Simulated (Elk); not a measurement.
**CeS: computed DOS**

```yaml
crystal:
  lattice:
    - [0.00000, 2.88300, 2.88300]
    - [2.88300, 0.00000, 2.88300]
    - [2.88300, 2.88300, 0.00000]
  atoms:
    - { symbol: Ce, position: [0.00000, 0.00000, 0.00000] }
    - { symbol: S, position: [0.50000, 0.50000, 0.50000] }
```

The geometry is COD entry 1525425, unchecked; take it as a test cell.

Where the f shell is localised, expect the real compound to differ from this run without U.

Runs of this kind can end on a higher state of the open shell or of the magnetic order, so this needn't be the ground state of the method.

Spin–orbit coupling is left out, though it moves levels of the heavy atoms by tenths of an eV or more.

Level of theory: Elk 11.2.3 with local patches, DFT, PBE, all-electron APW+lo, Dirac cores, scalar-relativistic bands.

Sampling and basis: a Γ-centred 9×9×9 k mesh, Fermi–Dirac smearing of 0.0544 eV, R·Kmax = 8 on the mean sphere radius, lmax = 10, spin-polarised from start moments Ce1 up, ending with a cell moment of 0.75 μB; local orbitals for empty d or f shells were added to the species files; no run of a second program bears this one out, and levels, gaps and moments can depend on Elk's basis and start.

States per eV and cell, averaged over 0.4 eV, from -5.9 to 3.9 eV, with energies (bin centres) from the Fermi level; empty bins are left out. The partial columns, the largest 3 alone, are parts inside the muffin-tin spheres by angular momentum, or the part between the spheres (interstitial), summed over atoms of an element and both spins.

```csv
E (eV),spin-up,spin-down,Ce f,interstitial,Ce d
-5.8,0.08,0.05,0.00,0.06,0.01
-5.4,0.55,0.45,0.01,0.44,0.06
-5.0,0.97,0.96,0.02,0.81,0.13
-4.7,1.32,1.28,0.03,0.97,0.25
-4.3,1.94,1.83,0.06,1.31,0.36
-3.9,2.07,2.12,0.12,1.44,0.27
-3.5,0.83,1.03,0.09,0.62,0.09
-3.1,0.03,0.06,0.01,0.03,0.00
-2.0,0.01,0.00,0.00,0.00,0.00
-1.6,0.09,0.04,0.01,0.07,0.04
-1.2,0.25,0.16,0.06,0.20,0.12
-0.8,0.55,0.32,0.25,0.36,0.21
-0.4,1.18,0.67,0.89,0.57,0.30
0.0,6.42,1.09,6.33,0.76,0.30
0.4,8.73,5.24,12.78,0.77,0.27
0.7,1.54,8.91,9.64,0.47,0.22
1.1,0.89,2.42,2.65,0.27,0.26
1.5,0.90,1.07,0.93,0.41,0.45
1.9,0.74,0.96,0.52,0.47,0.53
2.3,0.88,0.78,0.28,0.52,0.66
2.7,1.42,1.22,0.26,0.85,1.17
3.1,1.38,1.51,0.19,0.92,1.38
3.4,1.28,1.25,0.11,0.78,1.30
3.8,1.43,1.41,0.10,0.86,1.45
```

Which of the resolved shells contributes most within 0.3 eV of the Fermi level?

Ce f, with 87 % of all states there; Ce d follows with 3 %.

Where is the centre of the filled Ce f states between -15 eV and the top of the filled states?

-0.70 eV from the Fermi level.

Timing: the Elk run behind this (2 atoms in its input) needed 2.4 min on one thread of Arm Neoverse V2. Command: `OMP_NUM_THREADS=1 elk`. The host was shared with other jobs, which can slow a run.
